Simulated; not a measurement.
Calculated N-14 nuclear quadrupole resonance for Zn3WN4

Cell: a Materials Project structure (computed, not necessarily an observed phase), taken as it stands.

```xyz
16
Lattice="6.5230 0.0000 0.0000 0.0000 5.6433 0.0000 0.0000 0.0000 5.3221" Properties=species:S:1:pos:R:3 pbc="T T T"
Zn    1.6399    4.6979    3.8889
Zn    1.6216    0.9455    1.2278
Zn    4.8831    4.6979    3.8889
Zn    4.9014    0.9455    1.2278
Zn    0.0000    1.8805    3.8836
Zn    3.2615    3.7628    1.2225
W     0.0000    3.7822    1.2203
W     3.2615    1.8611    3.8813
N     4.9764    4.6660    0.6024
N     4.8081    0.9773    3.2635
N     1.5466    4.6660    0.6024
N     1.7149    0.9773    3.2635
N     0.0000    2.0118    0.5999
N     3.2615    3.6315    3.2609
N     0.0000    3.7871    3.0855
N     3.2615    1.8562    0.4245
```

Atom numbers follow the list; atoms alike are taken as one site, whose name carries the number of the first.

Method: Kohn–Sham DFT, PBE, plane waves and PAW, scalar-relativistic, 420 eV cutoff, Γ-centred 5×5×5 k-points, Fermi–Dirac smearing 0.02 eV.

N-14: I = 1, Q = 20.44 mb (year-2017 value). Static lattice, zero field.

**Question.** Predict the zero-field N-14 lines of each site.

**Answer.** For I = 1 the lines are ν± = (3/4)|C_Q|(1 ± η/3) and ν₀ = |C_Q|η/2.

```
site          atoms  V_zz (10²¹ V/m²)  C_Q (MHz)     η  line frequencies (MHz)
  N9  9, 10, 11, 12             -1.52     -0.749  0.11    0.0394, 0.542, 0.582
 N13         13, 14             -1.46     -0.722  0.20    0.0724, 0.506, 0.578
 N15         15, 16             -1.55     -0.768  0.07    0.0261, 0.563, 0.589
```

At N9, N13 and N15 V_zz points along its shortest bond, to W (within 5°) in each case.

Without spin–orbit coupling the gradients at and beside W can be off by some per cent, at some sites by more.

Timing: the run behind this (16 atoms in its input) needed 85 s of wall time on one thread of Arm Neoverse V1. Launch command: `dft run input.yaml --threads 1 --pin off --max-ram 2560MiB --backend cpu --events-out ev --progress --plain --runs-dir out`. The host was shared with other jobs. The program was a development build.
